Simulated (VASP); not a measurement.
Set up this calculation in VASP 6.6.1, as the native input.

| Property | Result |
| --- | --- |
| Task | single point |
| Functional | PBE |
| Potentials or basis | VASP PAW PBE potentials, release 64 (Nb_sv, B) |
| Cutoff | 520 eV |
| k mesh | 15 × 15 × 12 |
| Occupations | gaussian, width 0.1 eV |
| Spin | no spin polarisation |
| Dipole correction | no |
| Further INCAR settings | ALGO = Normal; EDIFF = 1e-07; NBANDS = 16 |

The structure of NbB2 lies in POSCAR:

```
NbB2
1.0
    3.2013879070      0.0000000000      0.0000000000
   -1.6006939535      2.7724832548      0.0000000000
    0.0000000000      0.0000000000      3.2513052271
Nb B
1 2
Direct
    0.0000000000      0.0000000000      0.0000000000
    0.3333333333      0.6666666667      0.5000000000
    0.6666666667      0.3333333333      0.5000000000
```

The cell is a database's computed one.

The cell isn't the ideal one: biaxial strain in the a-b plane, c and atoms relaxed: +3.0 %.

One way to write it, as run:

INCAR

```
SYSTEM = NbB2
  PREC = Accurate
  ENCUT = 520
  EDIFF = 1E-7
  ISMEAR = 0
  SIGMA = 0.1
  LREAL = .False.
  LASPH = .True.
  NELM = 100
  ALGO = Normal
  ISIF = 2
  LWAVE = .False.
  LCHARG = .True.
  GGA = PE
  LELF = .True.
  LVHAR = .True.
  NBANDS = 16
```

KPOINTS

```
Automatic mesh
0
Gamma
  15 15 12
  0 0 0
```

Potentials or basis: VASP PAW PBE potentials, release 64 (Nb_sv, B).

Launch:

```bash
$ cat potpaw_PBE.64/Nb_sv/POTCAR potpaw_PBE.64/B/POTCAR > POTCAR
$ mpirun -np 1 vasp_std > vasp.out
```

It gave:

The pressure is -10.6 GPa. The band gap on the k mesh is none (metal or under the smearing width).

It took 32 s on 1 thread of Intel(R) Xeon(R) Platinum 8559C (Emerald Rapids), with other jobs on the host, peak memory 0.2 GiB.
